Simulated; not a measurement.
**Sr3B2S6, one structure, two calculations**

Cell: a computed structure from the Materials Project (it need not be an observed phase), atoms as given.

Space group C2/c (No. 15); a = 10.2495, b = 6.6493, c = 15.5149 Å, β = 102.24°.

```csv
site,Wyckoff,site symmetry,x,y,z
Sr1,8f,1,0.6627,0.0144,0.5868
Sr5,4e,2,0.5000,0.5204,0.7500
B,8f,1,0.3614,0.1043,0.6352
S11,8f,1,0.4252,0.2981,0.5705
S13,8f,1,0.2784,0.8061,0.2200
S17,8f,1,0.3889,0.1570,0.1078
```

One atom of each set is listed; the run and its k-mesh use a cell of 22 atoms with edges of 6.11, 6.11, 15.51 Å.

First run. Method: Kohn–Sham DFT, PBE, plane waves and PAW, scalar-relativistic, 420 eV cutoff, Γ-centred 5×5×2 k-points, Fermi–Dirac smearing 0.02 eV.

| site | V_zz (10²¹ V/m²) | η |
| --- | --- | --- |
| Sr1 | -2.21 | 0.75 |
| Sr5 | 0.78 | 0.32 |
| B | 2.46 | 0.05 |
| S11 | 7.39 | 0.93 |
| S13 | -8.90 | 0.81 |
| S17 | 8.01 | 0.95 |

Second run. The same atoms and settings, except that the functional is r2SCAN and the cutoff is 500 eV.

**Question.** Given the first result, estimate the second.

**Answer.** 

```
site   V_zz     η  change of V_zz
 Sr1  -2.21  0.79            0.00
 Sr5   0.69  0.03           -0.09
   B   2.58  0.05           +0.12
 S11   7.87  0.92           +0.48
 S13  -9.21  0.81           -0.31
 S17   8.25  0.97           +0.24
```

The largest change of V_zz is on S11, from 7.39 to 7.87. In per cent, |V_zz| changes by -11 to 0 on Sr, +5 on B, +3 to +7 on S (all sites that start above 0.5). Where |V_zz| stays above 0.1, η moves most on Sr5, from 0.32 to 0.03.

Without spin–orbit coupling (the program notes it for Sr) the gradients can shift by some per cent, and by up to a factor of two, as the program warns.

Run times: of two timed runs behind this (inputs of 22 atoms), the shorter needed 86 s of wall time and the longer 3.1 min, on one thread of Arm Neoverse V1. Launch command: `dft run input.yaml --threads 1 --pin off --max-ram 2560MiB --backend cpu --events-out ev --progress --plain --runs-dir out`. The hosts were shared with other jobs. The program was a development build.
